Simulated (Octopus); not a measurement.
AlP under changes of volume

One of the cells (20.246 Å³/atom); the others are scaled copies at fixed shape and fractional positions:

```
P Al
1.0
     0.00000    2.72550    2.72550
     2.72550    0.00000    2.72550
     2.72550    2.72550    0.00000
P Al
1 1
Direct
  0.75000 0.75000 0.75000
  0.00000 0.00000 0.00000
```

```yaml
Program: Octopus 16.4
Functional: PBE
Potentials_or_basis: pseudodojo_pbe (PseudoDojo 0.5, PBE)
Grid_spacing: 0.184 Å
k_mesh: 8 × 8 × 8
Occupations: fermi-dirac, width 0.05 eV
Spin: no spin polarisation
```

| volume (Å³/atom) | energy over the lowest point (meV/atom) | gap on the mesh (eV) |
| --- | --- | --- |
| 19.031 | ? | ? |
| 19.436 | 27.68 | 1.48 |
| 19.841 | 13.69 | 1.52 |
| 20.246 | 4.73 | 1.57 |
| 20.651 | 0.50 | 1.60 |
| 21.056 | 0.00 | 1.64 |
| 21.461 | 3.93 | 1.68 |

Q: What does the run at 19.031 Å³/atom give?

A: Energy over the lowest point 47.11 meV/atom; gap on the mesh 1.43 eV.

Worked out: A Birch-Murnaghan fit of order 3 (a polynomial in V^(-2/3)) to the other rows has its minimum at 20.87 Å³/atom with B0 = V·E''(V) = 83 GPa and B' = 3.0. It gives 46.91 meV/atom at 19.031 Å³/atom, against the run's 47.11. A straight line through the other rows of the gap, of slope 2 eV per unit of ln V, extrapolates to 1.44 eV, against the run's 1.43.

Energies are extrapolated to zero smearing.

A mesh can miss the band edges.

Time and hardware: 7 timed runs behind this (PBE equation of state; inputs of 2 atoms) needed 59 to 63 s of wall time each (median 61 s), on one thread of Arm Neoverse V2. Launch command: `OMP_NUM_THREADS=1 octopus > out.log`. The hosts were shared with other jobs.
